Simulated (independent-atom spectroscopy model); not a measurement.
## Sc₃InN: electron backscattering and penetration

Material: Sc₃InN, density 4.975 g/cm³ (from a cell in the Crystallography Open Database). Simulated by single-scattering Monte Carlo in a thick homogeneous target (6000 tracks per energy, so values carry statistical noise): Dirac partial-wave elastic cross sections of free atoms and continuous slowing down by the Joy-Luo formula, without straggling or secondary electrons. Tracks are followed down to 3 % of the beam energy or 100 eV, whichever is larger.

Input settings:

```yaml
task: "sem"
elements: ["Sc", "In", "N"]
counts: [3, 1, 1]
density: 4.975   # g/cm^3
beam_energy: [3, 20, 25]   # keV
tilt: 30   # deg
```

Beam tilt 30° from the normal.

```csv
beam (keV),backscatter coefficient,mean exit energy / beam energy,depth holding 99 % of tracks (nm),median deposition depth (nm),radius holding 90 % of exits (nm)
3,0.34,0.69,87,26,48
20,0.35,0.71,1800,540,1100
25,0.36,0.72,2600,780,1500
```

Run: 1.7 s of CPU time on 1 thread of Intel(R) Xeon(R) Processor @ 2.60GHz (shared host), peak memory 0.87 GiB.
